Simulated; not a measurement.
# ZrS under changes of volume

One of the cells (18.088 Å³/atom); the others are scaled copies at fixed shape and fractional positions:

```
Zr S
1.0
     0.00000    2.62500    2.62500
     2.62500    0.00000    2.62500
     2.62500    2.62500    0.00000
Zr S
1 1
Direct
  0.00000 0.00000 0.00000
  0.50000 0.50000 0.50000
```

```yaml
Program: an electronic-structure code
Functional: r2SCAN
Potentials_or_basis: all-electron LAPW, scalar-relativistic
Cutoff: 212 eV (chosen from the basis error)
Basis_error_allowed: 0.001 eV/atom
k_mesh: 9 × 9 × 9
Occupations: fermi-dirac, width 0.05 eV
Spin: no spin polarisation
```

```tsv
volume (Å³/atom)	energy over the lowest point (meV/atom)	pressure (GPa)
17.003	17.69	7.4
17.364	5.15	3.9
17.726	0.00	0.8
18.088	1.48	-2.0
18.450	8.87	-4.5
18.811	21.58	-6.7
19.173	?	?
```

**Question.** What does the run at 19.173 Å³/atom give?

**Answer.** Energy over the lowest point 39.05 meV/atom; pressure -8.7 GPa.

Worked out: A Birch-Murnaghan fit of order 3 (a polynomial in V^(-2/3)) to the other rows has its minimum at 17.82 Å³/atom with B0 = V·E''(V) = 140 GPa and B' = 4.4. It gives 39.06 meV/atom at 19.173 Å³/atom, against the run's 39.05, and -dE/dV = -8.7 GPa, against -8.7.

Energies are extrapolated to zero smearing.

Time and hardware: 7 timed runs behind this (r2SCAN single point; inputs of 2 atoms) took 7.8 to 10 s of wall time each (median 9.4 s), on one thread of Arm Neoverse V2. Launch command: `dft run input.yaml --threads 1 --pin off --max-ram 3072MiB --backend cpu --events-out ev --progress --plain --runs-dir out`. The hosts were shared, and the program was a development build.
